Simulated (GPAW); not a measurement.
# HgTe (Coloradoite) (F-43m) in GPAW: notebook, part 3 of 3

GPAW 26.7.0.

## 5. Equation of state, revPBE

run.py

```python
import spglib
from ase import Atoms
from ase.eos import EquationOfState
from ase.io import Trajectory, read
from ase.units import GPa
from gpaw import GPAW, PW

atoms = read('HgTe.cif')
cell, positions, numbers = spglib.find_primitive(
    (atoms.cell[:], atoms.get_scaled_positions(), atoms.numbers), symprec=1e-4)
atoms = Atoms(numbers, cell=cell, scaled_positions=positions, pbc=True)

traj = Trajectory('eos.traj', 'w')
volumes, energies = [], []
for x in [0.94, 0.96, 0.98, 1.0, 1.02, 1.04, 1.06]:
    a = atoms.copy()
    a.set_cell(atoms.cell * x**(1 / 3), scale_atoms=True)
    calc = GPAW(mode=PW(600),
                xc='revPBE',
                kpts={'size': (6, 6, 6), 'gamma': True},
                occupations={'name': 'fermi-dirac', 'width': 0.05},
                nbands=18,
                convergence={'density': 1e-05, 'energy': 1e-05},
                maxiter=150,
                txt=f'eos-{x:.2f}.txt')
    a.calc = calc
    energies.append(a.get_potential_energy(force_consistent=True))
    volumes.append(a.get_volume())
    p = -a.get_stress()[:3].mean() / GPa
    calc.write(f'eos-{x:.2f}.gpw')
    traj.write(a)
    print(f'{x:.2f} {volumes[-1]:10.4f} A^3 {energies[-1]:14.6f} eV {p:9.3f} GPa', flush=True)

v0, e0, B = EquationOfState(volumes, energies, eos='birchmurnaghan').fit()
print(f'V0 = {v0:.4f} A^3, E0 = {e0:.6f} eV, B0 = {B / GPa:.2f} GPa')
```

HgTe.cif

```cif
data_HgTe
_cell_length_a 6.42900000
_cell_length_b 6.42900000
_cell_length_c 6.42900000
_cell_angle_alpha 90.00000000
_cell_angle_beta 90.00000000
_cell_angle_gamma 90.00000000
_space_group_name_H-M_alt 'F-43m'
_space_group_name_Hall 'F -4 2 3'
_space_group_IT_number 216
loop_
_space_group_symop_operation_xyz
'x,y,z'
'y,-x,-z'
'-x,-y,z'
'-y,x,-z'
'x,-y,-z'
'y,x,z'
'-x,y,-z'
'-y,-x,z'
'z,x,y'
'-z,y,-x'
'z,-x,-y'
'-z,-y,x'
'-z,x,-y'
'z,y,x'
'-z,-x,y'
'z,-y,-x'
'y,z,x'
'-x,-z,y'
'-y,z,-x'
'x,-z,-y'
'-y,-z,x'
'x,z,y'
'y,-z,-x'
'-x,z,-y'
'x,y+1/2,z+1/2'
'y,-x+1/2,-z+1/2'
'-x,-y+1/2,z+1/2'
'-y,x+1/2,-z+1/2'
'x,-y+1/2,-z+1/2'
'y,x+1/2,z+1/2'
'-x,y+1/2,-z+1/2'
'-y,-x+1/2,z+1/2'
'z,x+1/2,y+1/2'
'-z,y+1/2,-x+1/2'
'z,-x+1/2,-y+1/2'
'-z,-y+1/2,x+1/2'
'-z,x+1/2,-y+1/2'
'z,y+1/2,x+1/2'
'-z,-x+1/2,y+1/2'
'z,-y+1/2,-x+1/2'
'y,z+1/2,x+1/2'
'-x,-z+1/2,y+1/2'
'-y,z+1/2,-x+1/2'
'x,-z+1/2,-y+1/2'
'-y,-z+1/2,x+1/2'
'x,z+1/2,y+1/2'
'y,-z+1/2,-x+1/2'
'-x,z+1/2,-y+1/2'
'x+1/2,y,z+1/2'
'y+1/2,-x,-z+1/2'
'-x+1/2,-y,z+1/2'
'-y+1/2,x,-z+1/2'
'x+1/2,-y,-z+1/2'
'y+1/2,x,z+1/2'
'-x+1/2,y,-z+1/2'
'-y+1/2,-x,z+1/2'
'z+1/2,x,y+1/2'
'-z+1/2,y,-x+1/2'
'z+1/2,-x,-y+1/2'
'-z+1/2,-y,x+1/2'
'-z+1/2,x,-y+1/2'
'z+1/2,y,x+1/2'
'-z+1/2,-x,y+1/2'
'z+1/2,-y,-x+1/2'
'y+1/2,z,x+1/2'
'-x+1/2,-z,y+1/2'
'-y+1/2,z,-x+1/2'
'x+1/2,-z,-y+1/2'
'-y+1/2,-z,x+1/2'
'x+1/2,z,y+1/2'
'y+1/2,-z,-x+1/2'
'-x+1/2,z,-y+1/2'
'x+1/2,y+1/2,z'
'y+1/2,-x+1/2,-z'
'-x+1/2,-y+1/2,z'
'-y+1/2,x+1/2,-z'
'x+1/2,-y+1/2,-z'
'y+1/2,x+1/2,z'
'-x+1/2,y+1/2,-z'
'-y+1/2,-x+1/2,z'
'z+1/2,x+1/2,y'
'-z+1/2,y+1/2,-x'
'z+1/2,-x+1/2,-y'
'-z+1/2,-y+1/2,x'
'-z+1/2,x+1/2,-y'
'z+1/2,y+1/2,x'
'-z+1/2,-x+1/2,y'
'z+1/2,-y+1/2,-x'
'y+1/2,z+1/2,x'
'-x+1/2,-z+1/2,y'
'-y+1/2,z+1/2,-x'
'x+1/2,-z+1/2,-y'
'-y+1/2,-z+1/2,x'
'x+1/2,z+1/2,y'
'y+1/2,-z+1/2,-x'
'-x+1/2,z+1/2,-y'
loop_
_atom_site_label
_atom_site_type_symbol
_atom_site_symmetry_multiplicity
_atom_site_Wyckoff_symbol
_atom_site_fract_x
_atom_site_fract_y
_atom_site_fract_z
_atom_site_occupancy
Hg1 Hg 4 a 0.0000000000 0.0000000000 0.0000000000 1
Te1 Te 4 c 0.2500000000 0.2500000000 0.2500000000 1
```

Potentials or basis: the program's PAW data sets (release 1.2.1) made for this functional, pw.

Started as:

```console
$ OMP_NUM_THREADS=1 python run.py
```

Log:

```text
__  _  _
 | _ |_)|_||  |
 |__||  | ||/\| - 26.7.0

Input parameters:
  mode=PW(ecut=600.0),
  convergence={'density': 1e-05, 'energy': 1e-05},
  kpts=MonkhorstPack(size=(6, 6, 6), gamma=True),
  maxiter=150,
  nbands=18,
  occupations=Occupations(name='fermi-dirac', width=0.05),
  xc=XC(name='revPBE')

Diagonalizing LCAO Hamiltonian
Converting LCAO to pw mode

            Te

       Hg

Atoms  # Å, Bohr magnetons
|   | symbol |        x |        y |        z |    initial magnetic moments |
|---|--------|----------|----------|----------|-----------------------------|
| 0 |     Hg | 0.000000 | 0.000000 | 0.000000 | ( 0.0000,  0.0000,  0.0000) |
| 1 |     Te | 1.574440 | 1.574440 | 1.574440 | ( 0.0000,  0.0000,  0.0000) |

Unit cell  # Å
| periodic |        x |        y |        z |  lengths |    angles |
|----------|----------|----------|----------|----------|-----------|
|      yes | 0.000000 | 3.148880 | 3.148880 | 4.453188 | 60.000000 |
|      yes | 3.148880 | 0.000000 | 3.148880 | 4.453188 | 60.000000 |
|      yes | 3.148880 | 3.148880 | 0.000000 | 4.453188 | 60.000000 |

Number of symmetries: 24
Symmetry operations  # r_c * U_cc + t_c -> r_c
|    | kind |            matrix            |
|----|------|------------------------------|
|  0 |  E   |  1, 0, 0,  0, 1, 0,  0, 0, 1 |
|  1 |  σ   |  1, 0, 0,  0, 0, 1,  0, 1, 0 |
|  2 |  σ   |  1, 0,-1,  0, 1,-1,  0, 0,-1 |
|  3 |  C3  |  1, 0,-1,  0, 0,-1,  0, 1,-1 |
|  4 |  C3  |  1,-1, 0,  0,-1, 1,  0,-1, 0 |
|  5 |  σ   |  1,-1, 0,  0,-1, 0,  0,-1, 1 |
|  6 |  σ   |  0, 1, 0,  1, 0, 0,  0, 0, 1 |
|  7 |  C3  |  0, 1, 0,  0, 0, 1,  1, 0, 0 |
|  8 |  C2  |  0, 1,-1,  1, 0,-1,  0, 0,-1 |
|  9 |  S4  |  0, 1,-1,  0, 0,-1,  1, 0,-1 |
| 10 |  C3  |  0, 0, 1,  1, 0, 0,  0, 1, 0 |
| 11 |  σ   |  0, 0, 1,  0, 1, 0,  1, 0, 0 |
| 12 |  S4  |  0, 0,-1,  1, 0,-1,  0, 1,-1 |
| 13 |  C3  |  0, 0,-1,  0, 1,-1,  1, 0,-1 |
| 14 |  S4  |  0,-1, 1,  1,-1, 0,  0,-1, 0 |
| 15 |  C2  |  0,-1, 1,  0,-1, 0,  1,-1, 0 |
| 16 |  C3  |  0,-1, 0,  1,-1, 0,  0,-1, 1 |
| 17 |  S4  |  0,-1, 0,  0,-1, 1,  1,-1, 0 |
| 18 |  S4  | -1, 1, 0, -1, 0, 1, -1, 0, 0 |
| 19 |  C3  | -1, 1, 0, -1, 0, 0, -1, 0, 1 |
| 20 |  C3  | -1, 0, 1, -1, 1, 0, -1, 0, 0 |
| 21 |  S4  | -1, 0, 1, -1, 0, 0, -1, 1, 0 |
| 22 |  σ   | -1, 0, 0, -1, 1, 0, -1, 0, 1 |
| 23 |  C2  | -1, 0, 0, -1, 0, 1, -1, 1, 0 |

BZ-sampling:
  Number of BZ points: 216
  Number of IBZ points: 16

  Monkhorst-Pack size: [6, 6, 6]
  Monkhorst-Pack shift: [0.08333333333333333, 0.08333333333333333, 0.08333333333333333]

K-points  # in reciprocal-cell coordinates
|     |                                coordinates |     weight |
|-----|--------------------------------------------|------------|
|   0 | (  0.00000000,   0.00000000,   0.00000000) | 0.00462963 |
|   1 | (  0.16666667,   0.16666667,   0.00000000) | 0.02777778 |
|   2 | (  0.16666667,   0.16666667,   0.16666667) | 0.03703704 |
|   3 | (  0.33333333,   0.16666667,   0.16666667) | 0.05555556 |
|   4 | (  0.33333333,   0.33333333,  -0.33333333) | 0.05555556 |
|   5 | (  0.33333333,   0.33333333,   0.00000000) | 0.02777778 |
|   6 | (  0.33333333,   0.33333333,   0.16666667) | 0.11111111 |
|   7 | (  0.33333333,   0.33333333,   0.33333333) | 0.03703704 |
|   8 | (  0.50000000,   0.33333333,  -0.33333333) | 0.11111111 |
|   9 | (  0.50000000,   0.33333333,  -0.16666667) | 0.05555556 |
| ... |                                            |            |
|  15 | (  0.50000000,   0.50000000,   0.50000000) | 0.01851852 |

Plane wave coefficients: 2100
Cutoff: 600.0 eV

Spin-components: 1 (collinear spins)
Bands:           18
Projectors:      11
Spin-degeneracy: 2
Datatype:        complex128

Parallelization:
  kpt:    1
  domain: 1
  band:   1

Density:
  Valence electrons: 24.0
  Components: 1
  Grid points: [27 27 27]
  Charge: 0.0  # |e|

Potential:
  Grid points: [27 27 27]

species:
  Hg:
    name:    Mercury
    Z:       80.0
    valence: 18
    core:    62
    charge:  0.0  # [|e|]
    compensation charges:
      type: gauss
      rc: 0.41  # [Å]
      lmax: 2
    cutoffs:
      filter: 2.17  # [Å]
      core: 2.06  # [Å]
    projectors
    | kind |    occ | energy [eV] | rcut [Å] |
    |------|--------|-------------|----------|
    |   6s |  2.000 |      -6.686 |    1.307 |
    |   5p |  6.000 |     -66.502 |    1.291 |
    |   6p |  0.000 |      -1.016 |    1.291 |
    |   5d | 10.000 |      -9.835 |    1.302 |
    |    s |        |      20.525 |    1.307 |
    |    d |        |      17.376 |    1.302 |

    Using partial waves for Hg as LCAO basis

  Te:
    name:    Tellurium
    Z:       52.0
    valence: 6
    core:    46
    charge:  0.0  # [|e|]
    compensation charges:
      type: gauss
      rc: 0.36  # [Å]
      lmax: 2
    cutoffs:
      filter: 2.09  # [Å]
      core: 3.17  # [Å]
    projectors
    | kind |    occ | energy [eV] | rcut [Å] |
    |------|--------|-------------|----------|
    |   5s |  2.000 |     -15.027 |    1.180 |
    |   5p |  4.000 |      -5.913 |    1.196 |
    |    s |        |      12.185 |    1.180 |
    |    p |        |      21.299 |    1.196 |
    |    d |        |       0.000 |    1.238 |

    Using partial waves for Te as LCAO basis

Reference energy: -717963.793644  # eV

eigensolver:
  PPCG
  Converge bands: occupied
  niter=2

density mixing:
  MSR1-Mixer
  Pratt-step length: 0.05
  Maximum mixing coefficient: 0.75
  Old densities: 10
  SVD Regularization: 0.005
  Good broyden scale: 1.0
  Trust region scale: 1.0
  Backstep threshold: 4.0
  History deletion threshold: 6.0
  Fourier metric: weight=20.0, sigma=0.015

occupation numbers:
  Fermi-Dirac:
    width: 0.0500  # eV

poisson solver:
  ecut: 4800.0  # eV

xc functional:
  name: revPBE with 2 nearest neighbor stencil

convergence criteria:
- Maximum integral of absolute [dens]ity change: 1e-05 electrons / valence electron
- Maximum [total energy] change in last 3 cyles: 1e-05 eV / valence electron
- Maximum integral of absolute [eigenst]ate change: 4e-08 eV^2 / valence electron
maximum number of iterations: 150

SCF iterations
|iter     | |      energy | eigst |  dens |
|---------|-|-------------|-------|-------|
|iter:   1| |   -3.674790 | -0.03 |       |
|iter:   2| |   -3.634105 | -2.03 | -1.42 |
|iter:   3| |   -3.524173 | -1.93 | -1.47 |
|iter:   4| |   -3.538882 | -2.62 | -1.87 |
|iter:   5| |   -3.547577 | -2.87 | -2.19 |
|iter:   6| |   -3.548074 | -4.20 | -3.21 |
|iter:   7| |   -3.548172 | -4.74 | -3.67 |
|iter:   8| |   -3.548173c| -6.44 | -4.19 |
|iter:   9| |   -3.548174c| -6.89 | -4.90 |
|iter:  10| |   -3.548174c| -7.49c| -5.33c|

Converged in 10 steps
Energy contributions relative to reference atoms: (reference = -717963.793644)

Energy contributions:
  Kinetic:          40.422016
  Coulomb:         -33.763771
  Zero:             -2.000887
  External:          0.000000
  Xc:               -8.205073
  Entropy:          -0.000918
  Spinorbit:         0.000000
  ----------------------------
  Free energy:      -3.548632
  Extrapolated:     -3.548174

dipole moment: (-26.629389, -26.629389, -26.629389)  # |e|*Ang

Fermi level: 5.603
Eigenvalues  # (at kpt = [0.000, 0.000, 0.000])
| band index |      eig [eV] | occ [0-2] |
|------------|---------------|-----------|
|          0 |       -58.281 |     2.000 |
|        ... |               |           |
|          5 |        -2.387 |     2.000 |
|          6 |        -2.387 |     2.000 |
|          7 |        -1.787 |     2.000 |
|          8 |        -1.787 |     2.000 |
|          9 |         5.244 |     1.998 |
|         10 |         5.568 |     1.339 |
|         11 |         5.568 |     1.339 |
|         12 |         5.568 |     1.339 |
|         13 |         9.707 |     0.000 |
|         14 |         9.707 |     0.000 |
|         15 |         9.707 |     0.000 |
|         16 |        12.273 |     0.000 |
|         17 |        15.389 |     0.000 |

No gap
No difference between direct/indirect transitions

Stress tensor  # eV/Ang^3
|         x |         y |         z |
|-----------|-----------|-----------|
| -0.062367 | -0.000000 |  0.000000 |
| -0.000000 | -0.062367 | -0.000000 |
|  0.000000 | -0.000000 | -0.062367 |

# Writing to eos-0.94.gpw (mode='')
```

What came out:

```
Equilibrium volume : 38.07 Å³/atom (rough: see the caveat)
Bulk modulus       : 30 GPa (rough)
```

Energy against volume, from the lowest point:
```csv
volume (Å³/atom),energy (meV/atom)
31.223,150.88
31.887,112.62
32.551,80.39
33.215,53.53
33.880,31.52
34.544,13.82
35.208,0.00
```

Caveat: the minimum lies near or beyond the end of the volumes run. Spin-orbit coupling is left out, which matters for the levels of Hg, Te.

## 6. Equation of state, BP86

run.py, as its differences from that of step 5:

```diff
@@ -1,12 +1,17 @@
-import spglib
-from ase import Atoms
 from ase.eos import EquationOfState
-from ase.io import Trajectory, read
+from ase.io import Trajectory
+from ase.spacegroup import crystal
 from ase.units import GPa
-from gpaw import GPAW, PW
+from gpaw import GPAW, PW, setup_paths
 
-atoms = read('HgTe.cif')
-cell, positions, numbers = spglib.find_primitive(
-    (atoms.cell[:], atoms.get_scaled_positions(), atoms.numbers), symprec=1e-4)
-atoms = Atoms(numbers, cell=cell, scaled_positions=positions, pbc=True)
+setup_paths.insert(0, '.')
+
+# Hg 4a
+# Te 4c
+atoms = crystal(['Hg', 'Te'],
+                basis=[[0.0, 0.0, 0.0],
+                       [0.25, 0.25, 0.25]],
+                spacegroup=216, setting=1,  # F-43m
+                cellpar=[6.429, 6.429, 6.429, 90.0, 90.0, 90.0],
+                primitive_cell=True)
 
@@ -18,3 +23,3 @@
     calc = GPAW(mode=PW(600),
-                xc='revPBE',
+                xc='GGA_X_B88+GGA_C_P86',
                 kpts={'size': (6, 6, 6), 'gamma': True},
```

Potentials or basis: PAW data sets generated in the run's folder for this functional, pw.

Started as:

```console
$ gpaw-setup -f GGA_X_B88+GGA_C_P86 Hg Te
$ OMP_NUM_THREADS=1 python run.py
```

The run converged. Its results:

- Equilibrium volume: 36.94 Å³/atom (rough: see the caveat)
- Bulk modulus: 34 GPa (rough)

Energy against volume, from the lowest point:
```
volume (Å³/atom)  energy (meV/atom)
          31.223             123.03
          31.887              89.71
          32.551              62.30
          33.215              40.13
          33.880              22.68
          34.544               9.45
          35.208               0.00
```

Caveat: the minimum lies near or beyond the end of the volumes run. The run has no spin-orbit coupling, so splittings on Hg, Te are missing.
